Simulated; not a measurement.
**SnSeS under changes of volume**

One of the cells (25.975 Å³/atom); the others are scaled copies at fixed shape and fractional positions:

```
Sn Se S
1.0
     3.76020    0.00000    0.00000
    -1.88010    3.25643    0.00000
     0.00000    0.00000    6.36403
Sn Se S
1 1 1
Direct
  0.33333 0.66667 0.00765
  0.00000 0.00000 0.75771
  0.66667 0.33333 0.23464
```

The cell comes from a database or a generator and needn't be the stable form of this composition.

```yaml
Program: an electronic-structure code
Functional: LDA
Potentials_or_basis: built-in PAW
Cutoff: "420 eV (not typed: the program's choice for these potentials)"
k_mesh: 8 × 8 × 4
Occupations: fermi-dirac, width 0.05 eV
Spin: no spin polarisation
```

```tsv
volume (Å³/atom)	energy over the lowest point (meV/atom)	pressure (GPa)	gap on the mesh (eV)	largest force (eV/Å)
24.417	4.20	2.1	0.95	0.556
24.936	0.00	0.5	0.92	0.324
25.456	0.88	-1.0	0.88	0.125
25.975	6.27	-2.3	0.85	0.083
26.495	15.67	-3.5	0.81	0.262
27.015	28.63	-4.5	0.78	0.427
27.534	?	?	?	?
```

Problem. What does the run at 27.534 Å³/atom give?

Solution. Energy over the lowest point 44.73 meV/atom; pressure -5.4 GPa; gap on the mesh 0.75 eV; largest force 0.577 eV/Å.

Worked out: A Birch-Murnaghan fit of order 3 (a polynomial in V^(-2/3)) to the other rows has its minimum at 25.10 Å³/atom with B0 = V·E''(V) = 73 GPa and B' = 4.8 at fixed shape and positions, which overstates the stiffness. It gives 44.71 meV/atom at 27.534 Å³/atom, against the run's 44.73, and -dE/dV = -5.4 GPa, against -5.4. A straight line through the other rows of the gap, of slope -1.71 eV per unit of ln V, extrapolates to 0.75 eV, against the run's 0.75.

Energies are extrapolated to zero smearing.

Caveats: spin-orbit coupling is left out, which moves the levels of the heavy elements; the PAW data sets come from PBE, with cores solved anew for the run's functional, which leaves a small shift of forces and pressure.

A mesh can miss the band edges.

Timing: 7 timed runs behind this (LDA single point; inputs of 3 atoms) took 2.8 to 3.8 s of wall time each (median 3 s), on 2 threads of Intel Xeon Platinum 8259CL (Skylake/Cascade Lake). Launch command: `dft run input.yaml --threads 2 --pin off --max-ram 5632MiB --backend cpu --events-out ev --progress --plain --runs-dir out`. The hosts were shared, and the program was a development build.
